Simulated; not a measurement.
Two states of NiF$_{2}$

```
CELL_PARAMETERS angstrom
4.68729 0.00000 0.00000
0.00000 4.68729 0.00000
0.00000 0.00000 3.10853
ATOMIC_POSITIONS crystal
F 0.30369 0.30369 0.00000
F 0.19631 0.80369 0.50000
F 0.69631 0.69631 0.00000
F 0.80369 0.19631 0.50000
Ni 0.00000 0.00000 0.00000
Ni 0.50000 0.50000 0.50000
```

The numbers come from plane-wave PAW DFT: r2SCAN, with U_eff = 2.91 eV on Ni d (all-electron-ortho-atomic projectors), 500 eV, 5×5×8 Γ-centred k points, fermi-dirac occupations (width 0.1451 eV). Nothing was relaxed.

State A: Ni5 up, Ni6 up (collinear spin). State B: Ni5 up, Ni6 down (collinear spin).

**Question.** Which state is lower, and how do they differ?

**Answer.** State B is lower by 5.7 meV an atom at zero smearing.

```csv
state,free energy (meV/atom),largest moment in a small sphere (μB),net moment (μB/cell),gap on mesh (eV),pressure (GPa),largest force (eV/Å)
A,5.7,1.77,4.00,4.60,-2.2,0.02
B,0.0,1.76,0.00,5.13,-2.5,0.00
```

Origin: a database entry at a rescaled volume. Caveats: gaps of Fe, Co and Ni magnets come out low on these datasets; an odd or shifted mesh can miss the band edges, so this level's true gap may be smaller.

Cost: of two timed runs behind this (inputs of 6 atoms), the shorter took 1.7 min of wall time and the longer 2.2 min, on one thread of Intel Xeon Platinum 8259CL (Skylake/Cascade Lake). The hosts were shared, so the times are rough. The program was a development build.
